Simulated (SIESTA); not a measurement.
**DyN in SIESTA: the effect of functional**

The system is DyN.

```xyz
2
Lattice="0.0000 2.4525 2.4525 2.4525 0.0000 2.4525 2.4525 2.4525 0.0000" Properties=species:S:1:pos:R:3 pbc="T T T"
Dy    0.0000    0.0000    0.0000
N     2.4525    2.4525    2.4525
```

Alike in all runs:

- Program: SIESTA 5.4.2
- Task: band structure
- Basis: DZP (energy shift 0.003 Ry; two zetas on semicore shells)
- Grid cutoff: 800 Ry
- Energy shift: 0.003 Ry
- k mesh: 9 × 9 × 9
- Occupations: fermi-dirac, width 0.05 eV
- Spin: collinear spin, ferromagnetic start
- Starting moments: [5.0, 0.0] μB

One run gave: gap on the mesh 0.12 eV; pressure 6.2 GPa. Which functional did it use?
A. vdW-DF-cx
B. BLYP
C. AM05

B.

```tsv
functional	potentials or basis	gap on the mesh (eV)	pressure (GPa)
AM05	PseudoDojo 0.4 standard with PseudoDojo 3+ lanthanides (4f in the core) (PBEsol and PBE files)	none	-4.2
BLYP	PseudoDojo 0.4 standard with PseudoDojo 3+ lanthanides (4f in the core) (PBE files)	0.12	6.2
vdW-DF-cx	PseudoDojo 0.4 standard with PseudoDojo 3+ lanthanides (4f in the core) (PBE files)	none	-3.8
```

Caveats: the magnetic or orbital state may not be the lowest; the potentials were made for another functional, which shifts forces and pressure; short orbitals over semicore shells can move pressures by several GPa; spin-orbit coupling is left out, which moves the levels of the heavy elements; the 4f electrons are frozen in the core as for a trivalent ion, so they carry no moment and show no levels; the basis of atomic orbitals isn't converged, which shifts pressures, moduli and gaps.

A k mesh can miss the band edges.

A gap of «none» marks a metal or a gap under the smearing width.

Wall-clock times with 2 atoms in the input: BLYP band structure, 2.7 min; AM05 band structure, 2.7 min; vdW-DF-cx band structure, 3.1 min. They ran on one thread of Arm Neoverse V1. Launch command of the longest: `siesta < DyN.fdf > DyN.out 2>&1`. This isn't a like-for-like benchmark. The hosts were shared with other jobs.
